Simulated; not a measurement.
## ScCuO₂: reading a single point

```
CELL_PARAMETERS angstrom
3.19293 0.00000 11.31544
-1.59646 2.76515 0.00000
3.19293 0.00000 -11.31544
ATOMIC_POSITIONS crystal
Cu 0.29165 0.66670 0.04165
Cu 0.79165 0.66670 0.54165
Cu 0.20830 0.33330 0.45830
Cu 0.70830 0.33330 0.95830
Sc 0.00000 0.00000 0.00000
Sc 0.50000 0.00000 0.50000
Sc 0.25000 0.00000 0.75000
Sc 0.75000 0.00000 0.25000
O 0.21141 0.66670 0.12188
O 0.71142 0.66670 0.62189
O 0.12807 0.33330 0.53853
O 0.62806 0.33330 0.03853
O 0.37189 0.66670 0.96142
O 0.87189 0.66670 0.46142
O 0.28858 0.33340 0.37811
O 0.78858 0.33340 0.87811
```

The numbers come from plane-wave PAW DFT: PBE, with U = 5.93 eV and J = 0.6 eV on Cu d (all-electron-ortho-atomic projectors), no spin polarisation, 420 eV, 6×6×6 Γ-centred k points, cold occupations (width 0.0166 eV). Nothing was relaxed.

(1) Give the Bader charges.

(2) What do density and ELF say about some of the short contacts?

(3) Where is the largest force?

(4) Which orbitals make up the band edges?

(5) What does the stress say?

(6) Metal or insulator? Give the gap.

Origin: a database entry at a rescaled volume.

## Answers

(1) Bader charges in e: Sc +2.03, Cu +0.53, O -1.28. In the mean Sc gives up most and O takes most.

(2) Cu–O at 1.82 Å: least valence density 0.89 e/Å³ and ELF 0.23 there. Sc–O at 2.10 Å: least valence density 0.50 e/Å³ and ELF 0.16 there. These are pseudo-fields; inside the PAW spheres they differ from the all-electron ones.

(3) The largest is on O9 (and as large on other atoms): 0.47 eV/Å, components (0.00, 0.00, -0.47). It makes 180° with the line to a nearest neighbour, Cu1 at 1.82 Å, pointing away from it.

(4) Within 0.7 eV of the edges, the states project mainly on Cu d (48 %) and O p (37 %) below the gap and on Sc d (48 %) and Cu s (18 %) above it.

(5) The pressure is 7.8 GPa (compression positive), so with the atoms held at these fractions the cell would first expand. The principal stresses 5.3, 5.3, 12.7 GPa differ, so its shape would change too.

(6) The gap is 3.24 eV, indirect (the least direct gap found is 3.27 eV).

Cost: the run behind this (16 atoms in its input) took 4.2 min of wall time on one thread (processor not recorded). The program was a development build.
